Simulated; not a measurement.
## An input for MgO

MgO is taken as a measured crystal structure (space group Fm-3m), 2 atoms in the cell. Source: COD entry 9006758, which need not be the ambient phase.

Computed with an electronic-structure code, DFT, PBE, PAW, plane waves, scalar-relativistic.

```yaml
crystal:
  lattice:
    - [0.0, 2.138, 2.138]
    - [2.138, 0.0, 2.138]
    - [2.138, 2.138, 0.0]
  atoms:
    - { symbol: Mg, position: [0.0, 0.0, 0.0] }
    - { symbol: O, position: [0.5, 0.5, 0.5] }
hamiltonian:
  xc: pbe
  pseudopotentials: { kind: paw }
basis:
  ecutwfc: 420
kpoints:
  mp_grid: { grid: [9, 9, 9] }
scf:
  occupations: { method: gaussian, width: 0.03 }
  lower_state_search: "off"
  algorithm: density_mixing
  max_iter: 70
  mixing: { algorithm: broyden, ndim: 8, beta: 1.2 }
output:
  forces: true
  stress: true
```

Gaps of semilocal functionals run low against measured ones.

Command:
```sh
dft run input.yaml --threads 2 --pin off --max-ram 5120MiB --backend cpu --events-out ev --progress --plain --runs-dir out
```

Machine: 2 threads of Intel(R) Xeon(R) Processor @ 2.50GHz (Skylake/Cascade Lake) (shared host).

Q: Does the program run this input?

A: No, it refuses it: invalid value for `scf.mixing.beta`: must be finite and in (0, 1]; got 1.2

Q: What has to change?

A: The setting at fault is “Broyden, β 1.2, history 8”: with the default settings (MSR1 mixing, preconditioner none) the same cell converges in 6 iterations, with a gap of 4.32 eV on the k-mesh. Changes that cure it: β lowered to 0.3 (5 iterations).
